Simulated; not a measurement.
## ZrSeS: elastic constants with PBEsol

ZrSeS:

```
CELL_PARAMETERS angstrom
3.75002 0.00000 0.00000
-1.87501 3.24762 0.00000
0.00000 0.00000 6.23482
ATOMIC_POSITIONS crystal
Zr 0.00000 0.00000 0.01251
Se 0.66667 0.33333 0.75338
S 0.33333 0.66667 0.23411
```

The cell comes from a database or a generator and needn't be the stable form of this composition.

```yaml
Program: an electronic-structure code
Task: elastic constants
Functional: PBEsol
Potentials_or_basis: all-electron LAPW, scalar-relativistic
Cutoff: 229 eV (chosen from the basis error)
Basis_error_allowed: 0.002 eV/atom
k_mesh: 6 × 6 × 4
Occupations: fermi-dirac, width 0.05 eV
Spin: no spin polarisation
```

```
Pressure               : -2.4 GPa
Largest force          : 0.181 eV/Å
Band gap on the k mesh : 0.61 eV, indirect (least direct gap 1.21 eV)
Voigt bulk modulus     : 76 GPa
```

Forces on the atoms (eV/Å):
```
Zr   0.000  0.000  0.079
Se   0.000  0.000  0.103
S    0.000  0.000 -0.181
```

Stress tensor (GPa, compression positive):
```
-2.85  0.00  0.00
 0.00 -2.85  0.00
 0.00  0.00 -1.38
```

Levels at points of the mesh, in eV from the valence-band top:
```tsv
k point	band 31	band 32	band 33	band 34	band 35	band 36	band 37	band 38
(0.00, 0.00, 0.00)	-2.90	-0.22	0.00	0.00	1.21	1.21	1.91	4.61
(0.00, 0.00, -0.50)	-2.88	-1.83	-0.10	-0.10	1.19	1.19	2.23	4.90
(0.00, -0.50, 0.00)	-2.65	-2.62	-1.86	-1.17	0.78	2.77	3.04	5.19
(0.00, -0.50, -0.50)	-2.74	-2.45	-1.03	-0.99	0.61	2.76	3.02	4.82
```

Elastic tensor in Voigt notation (GPa, ions clamped, in the Cartesian axes of the cell as first typed):
```
145  44  52 -19   0   0
 44 145  52  19   0   0
 53  53 100   0   0   0
-19  19   0  61   0   0
  0   0   0   0  61 -19
  0   0   0   0 -19  51
```

Run time: 48 s on 2 threads of AMD EPYC 9R45 96-Core Processor (Zen 5), on a shared host, peak memory 0.45 GiB.

Caveat: this functional lacks dispersion, which binds the layers, so the pressure and a relaxed spacing across them are unreliable. A k mesh can miss the band edges.
